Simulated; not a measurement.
Theory: DFT PBE, scalar-relativistic, plane waves, PAW. Settings: cutoff 420 eV, Γ-centred meshes no coarser than 0.19 Å⁻¹ for metals and 0.3 Å⁻¹ for insulators (2π included), Gaussian smearing.

All energies are static (0 K, no zero-point motion). Larger cells and other orderings weren't all tried, so the list isn't exhaustive. For metals, differences of a few meV/atom aren't resolved. No run is spin-polarised.

3 distinct structures were compared, and only named types are asked about.

(1) Which is lower for ScCu, the caesium chloride or the CoSn (Sc on Co sites) structure, and by how much?

Results:

(1) The caesium chloride structure, by 656 meV/atom. It takes 17.3 Å³/atom against 22.5.

Timing: 8 of the runs behind this (PBE cell relaxation) needed 4.1 to 71 s of wall time each (median 26 s), on 1 to 4 threads of various AMD EPYC, Arm Neoverse and Intel Xeon processors (where recorded). Some shared hosts; development build.
